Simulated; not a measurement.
# CrTe (P6_3/mmc): equation of state

An exercise on one series of results from a longer session: the logs are not shown, and one member is left open.

Program: an electronic-structure code. Level of theory: DFT PBE, scalar-relativistic, plane waves, PAW. These are calculated values, not measurements.

Spin polarisation is switched off on purpose; where the compound carries moments, volume, stiffness and gap are then not the real material's.

### The system as given

The structure is hexagonal, space group P6_3/mmc (No. 194). Conventional cell: a = 4.216 Å, b = 4.216 Å, c = 4.859 Å, α = 90.00°, β = 90.00°, γ = 120.00°. Around Cr (site symmetry -3m) lie 2 Cr at 2.43 Å and 6 Te at 2.72 Å. Around Te (site symmetry -6m2) lie 6 Cr at 2.72 Å.

Coordinates:

```cif
data_structure
_symmetry_space_group_name_H-M 'P 1'
_symmetry_Int_Tables_number 1
_cell_length_a 4.2164
_cell_length_b 4.2164
_cell_length_c 4.8590
_cell_angle_alpha 90.000
_cell_angle_beta 90.000
_cell_angle_gamma 120.000
_cell_volume 74.81
loop_
_atom_site_label
_atom_site_type_symbol
_atom_site_fract_x
_atom_site_fract_y
_atom_site_fract_z
_atom_site_occupancy
Cr1 Cr 0.00000 0.00000 0.00000 1
Cr2 Cr 0.00000 0.00000 0.50000 1
Te1 Te 0.33333 0.66667 0.25000 1
Te2 Te 0.66667 0.33333 0.75000 1
```

This cell comes from an earlier session at PBE: 18.703 Å³/atom at 0.02 GPa, on a 10×10×8 mesh.

Volume factors to run: 0.980, 1.020, 0.960, 1.040.

Set-up of the first run:

Contents of input.yaml:

```yaml
crystal:
  lattice:
    - [4.1881048935, 0.0, 0.0]
    - [-2.0940524468, 3.6270052314, 0.0]
    - [0.0, 0.0, 4.8263825458]
  atoms:
    - { symbol: Cr, position: [0.0, 0.0, 0.0] }
    - { symbol: Cr, position: [0.0, 0.0, 0.5] }
    - { symbol: Te, position: [0.3333333333, 0.6666666667, 0.25] }
    - { symbol: Te, position: [0.6666666667, 0.3333333333, 0.75] }
basis:
  ecutwfc: 420
  ecutrho_ratio: 4
kpoints:
  mp_grid: { grid: [10, 10, 8] }
hamiltonian:
  xc: pbe
scf:
  occupations: { method: gaussian, width: 0.05 }
output:
  forces: true
  stress: true
  eigenvalues: true
relax:
  f_tol: 0.01
  max_steps: 40
  cell: { stress_tol: 0.1, fix: [volume] }
```

Run with:

```console
$ dft run input.yaml --threads 1 --pin off --max-ram 2560MiB --backend cpu --events-out ev --progress --plain --runs-dir out
```

Among the steps run: At 0.980 of the relaxed volume; At 1.020 of the relaxed volume; At 0.960 of the relaxed volume; Volume × 1.040.

One of the session's tables, all rows but one given; the rest of the session is left out.

It belongs to the step «The fit». 

```
volume (Å³/atom)  energy (meV/atom)  pressure (GPa)
          17.954              12.00            5.36
          18.329               2.89            2.54
          18.703               0.00            0.02
          19.077                  ?               ?
          19.451              10.13           -4.15
```

**Question.** Estimate the row for volume (Å³/atom) = 19.077.

Worked estimate for «energy (meV/atom)». A straight line through the neighbours (18.703, 0.00) and (19.451, 10.13) gives 0.00 + (10.13 − 0.00) × (19.077 − 18.703) / (19.451 − 18.703) = 5.07; a parabola fitted to 3 rows on both sides gives 2.41.

**Answer.** energy (meV/atom): 2.64; pressure (GPa): -2.19. In «energy (meV/atom)» the line misses by +2.43 and the parabola by -0.23.

Time and hardware: 5 of the runs behind this (inputs of 4 atoms) took 20 to 69 s of wall time each (median 29 s), on one thread of Intel Xeon Platinum 8375C (Ice Lake). The hosts were shared with other jobs. The program was a development build.
